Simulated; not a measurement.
**GeP$_{3}$: rigid cleavage**

Computed with DFT PBEsol, scalar-relativistic, plane waves, PAW. Settings: plane waves to 420 eV, k-mesh 8×8×4 (Γ-centred), Gaussian smearing 0.15 eV. No spin polarisation. Energies are free energies at this smearing, counted from the undisturbed cell; pressure is positive in compression.

Reference structure (relaxed at this level; with this scan's settings it stands at 0.1 GPa; it needn't be the usual structure):

```
Ge P
1.0
     3.51733   -2.03073   -3.18242
     0.00000    4.06146   -3.18242
     7.03465    4.06146    6.36484
Ge P
4 12
Cartesian
  8.7933 5.0768 0.9055
  5.2760 3.0461 -2.2769
  1.7587 1.0154 -0.9055
  5.2760 3.0461 2.2769
  3.5980 -0.0466 -2.1473
  7.1154 1.9841 1.0351
  1.7587 3.1393 -2.1473
  5.2760 5.1700 1.0351
  6.9539 4.0149 4.2176
  3.4366 1.9841 1.0351
  6.9539 6.1388 2.1473
  3.4366 4.1081 -1.0351
  3.5980 2.0773 -4.2176
  7.1154 4.1081 -1.0351
  8.7933 2.9529 2.1473
  5.2760 0.9222 -1.0351
```

The cut lies on the cell's a–b face, a (1 0 1) plane (indices in the standard cell, whose axes needn't be the Cartesian ones shown) of area 26.56 Å², between layers 2.45 Å apart. Vector c is lengthened by d along the normal with the atoms' Cartesian places fixed: one unrelaxed cut a cell. The cell is metallic on the mesh throughout.

```csv
d (Å),energy (J/m²)
-0.30,0.49
0.00,0.00
0.25,0.15
0.50,0.43
0.75,0.71
1.00,0.94
1.50,1.25
2.00,1.40
3.00,1.49
4.50,1.50
6.00,1.50
```

Task: Predict the traction dE/dd (GPa) at each point.

Result:
```tsv
d (Å)	traction dE/dd (GPa)
-0.30	-40.7
0.00	-0.2
0.25	9.9
0.50	11.8
0.75	10.5
1.00	8.3
1.50	4.3
2.00	1.9
3.00	0.3
4.50	0.0
6.00	0.0
```

Cost: 11 runs of about 12 core-minutes in all, on Intel Xeon Platinum 8581C (Emerald Rapids) (shared hosts).